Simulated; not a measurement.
# TiSe: frozen-core PAW against all-electron methods

```xyz
4
Lattice="3.4291 0.0000 0.0000 -1.7146 2.9697 0.0000 0.0000 0.0000 6.7651" Properties=species:S:1:pos:R:3 pbc="T T T"
Ti    0.0000    0.0000    0.0000
Ti    0.0000    0.0000    3.3826
Se    0.0000    1.9798    1.6913
Se    1.7146    0.9899    5.0739
```

Atom numbers follow the list: Ti1, Ti2, Se3, Se4.

Structure from Materials Project entry mp-568789 (possibly hypothetical), not relaxed further.

Methods: DFT, LDA, PAW with the program's default frozen-core files, scalar-relativistic; DFT, LDA, all-electron PAW with datasets made for the crystal, scalar-relativistic; DFT, LDA, all-electron LAPW, scalar-relativistic.

For PAW: a Γ-centred 14×14×6 k mesh, Fermi–Dirac smearing of 0.05 eV, cutoff 420 eV, no spin polarisation; the PAW files were made with PBE, and the program remakes their frozen cores for this functional. The crystal-made all-electron datasets (AE datasets) take a cutoff of 240 eV at this cell. LAPW targets a basis error of 0.5 meV/atom. The runs share mesh, smearing and spin set-up. Plane-wave (PAW) pressures include the program's estimate of the Pulay term.

Stress and pressure are positive in compression.

In a metal, gradients converge slowly with the k mesh: the values move by tens of per cent from one mesh to another, at times in sign, so only the comparison on one mesh counts.

Levels count from the Fermi level.

| quantity | PAW | AE datasets | LAPW |
| --- | --- | --- | --- |
| pressure (GPa) | -7.94 | -7.94 | -7.94 |
| stress xx (GPa) | -7.88 | -7.88 | -7.88 |
| stress zz (GPa) | -8.06 | -8.06 | -8.06 |
| highest filled level at K (eV) | -0.055 | -0.055 | -0.055 |
| lowest empty level at K (eV) | 0.655 | 0.656 | 0.656 |
| highest filled level at Γ (eV) | -0.006 | -0.007 | -0.006 |
| lowest empty level at Γ (eV) | 1.045 | 1.046 | 1.046 |
| highest filled level at L (eV) | -1.141 | -1.142 | -1.142 |
| lowest empty level at L (eV) | 1.535 | 1.536 | 1.536 |
| field gradient Vzz at Ti1 (10²¹ V/m²) | -0.89 | -0.83 | – |
| field gradient Vzz at Se3 (10²¹ V/m²) | 4.16 | 4.25 | – |

PAW's pressure differs from the LAPW value by about 0.01 GPa or less. Datasets made for the crystal and LAPW share parts of one code, so their agreement isn't an independent check.

Cost: 3 timed runs behind this (inputs of 4 atoms) took 46 to 91 s of wall time each, on one thread (processor not recorded). Launch command: `dft run input.yaml --threads 1 --pin off --max-ram 4096MiB --backend cpu --events-out ev --progress --plain --runs-dir out`. The program was a development build.
